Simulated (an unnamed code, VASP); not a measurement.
## One calculation of Cr, two programs

```xyz
1
Lattice="-1.4342 1.4342 1.4342 1.4342 -1.4342 1.4342 1.4342 1.4342 -1.4342" Properties=species:S:1:pos:R:3 pbc="T T T"
Cr    0.0000    0.0000    0.0000
```

Alike in both runs: functional RPBE; k mesh 15 × 15 × 15; occupations fermi-dirac, width 0.1 eV; no spin polarisation.

The unnamed code relaxed the structure, and its values are those at the end. VASP's run is a single point on that final structure, the one shown.

|  | VASP | unnamed code |
| --- | --- | --- |
| version | VASP 6.6.1 | unnamed code |
| potentials or method | VASP PAW PBE potentials, release 64 (Cr_pv) | plane waves (420 eV) with PAW, scalar-relativistic |
| plane-wave cutoff (eV) | 520 | 420 |
| valence electrons in the cell | 12 | 14 |

```tsv
	VASP	unnamed code	unnamed code less VASP
pressure (GPa)	-0.4	0.0	+0.43
```

The two sets of potentials don't hold the same shells in valence.

Caveats: the PAW data sets were made with another functional, which shifts forces and pressure a little (VASP); the run has no spin polarisation. Spin polarisation is off, so any magnetic state and its effect on volume and gap are missing.
